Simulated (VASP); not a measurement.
# AgO: relaxation of the atoms with BLYP+D3(BJ)

Crystal: AgO.

```
Ag O
1.0
     3.40543    0.00000    0.00000
     1.70271    2.94919    0.00000
     1.70271    0.98306    2.78052
Ag O
1 1
Direct
  0.99519 0.99298 0.01414
  0.71801 0.73586 0.76609
```

The cell isn't the ideal one: atoms moved at random, drawn with an rms of 0.1 Å.

| Property | Result |
| --- | --- |
| Program | VASP 6.6.1 |
| Task | relaxation of the atoms |
| Functional | BLYP |
| Dispersion | D3(BJ) |
| Potentials or basis | VASP PAW PBE potentials, release 64 (Ag, O) |
| Cutoff | 520 eV |
| k mesh | 10 × 10 × 10 |
| Occupations | gaussian, width 0.1 eV |
| Spin | no spin polarisation |
| Optimiser | BFGS |
| Further INCAR settings | ALGO = Normal; EDIFF = 1.00e-07 |

| Quantity | Value |
| --- | --- |
| Energy gained by relaxing | 11.3 meV/atom |
| Ionic steps | 9 |
| Pressure after relaxing | 16.9 GPa |
| Band gap on the k mesh | none (metal or under the smearing width) |
| Dispersion energy per atom | -0.620 eV |

The path:
```csv
step,energy change (eV),largest force (eV/Å),pressure (GPa)
1,0.0000,0.5550,17.47
2,-0.0076,0.4125,17.30
3,-0.0187,0.1649,17.00
4,-0.0203,0.1380,16.95
5,-0.0213,0.1137,16.91
6,-0.0218,0.0883,16.90
7,-0.0222,0.0571,16.88
8,-0.0226,0.0145,16.87
9,-0.0226,0.0015,16.88
```

Final structure:
```
Ag O
1.0
     3.40543    0.00000    0.00000
     1.70271    2.94919    0.00000
     1.70271    0.98306    2.78052
Ag O
1 1
Direct
  0.98160 0.98946 0.01506
  0.73160 0.73939 0.76517
```

Levels at points of the mesh, in eV from the Fermi level:
```tsv
k point	band 5	band 6	band 7	band 8	band 9	band 10	band 11	band 12
(0.00, 0.00, 0.00)	-3.28	-3.28	0.44	0.90	0.90	0.90	14.25	14.25
(0.50, 0.00, 0.00)	-3.07	-3.07	-2.83	-0.05	-0.05	5.67	7.17	14.18
(0.00, 0.50, 0.00)	-3.07	-3.07	-2.83	-0.05	-0.05	5.67	7.17	14.18
(0.00, 0.00, 0.50)	-3.07	-3.07	-2.83	-0.05	-0.05	5.67	7.17	14.18
(0.50, 0.50, 0.50)	-3.07	-3.07	-2.83	-0.05	-0.05	5.67	7.17	14.18
(0.50, 0.50, 0.00)	-3.43	-2.91	-1.87	-1.44	-1.44	6.33	9.18	11.95
(0.00, 0.50, 0.50)	-3.43	-2.91	-1.87	-1.44	-1.44	6.33	9.18	11.95
(0.50, 0.00, 0.50)	-3.43	-2.91	-1.87	-1.44	-1.43	6.33	9.18	11.95
```

It took 14 min on 1 thread of Intel(R) Xeon(R) Platinum 8559C (Emerald Rapids) (shared host), peak memory 0.31 GiB.

Caveat: the PAW data sets were made with another functional, which shifts forces and pressure a little; an odd number of electrons without spin polarisation forces a metal; a magnetic or distorted state may lie lower; pairwise dispersion overbinds metals, which lowers pressure and volume.
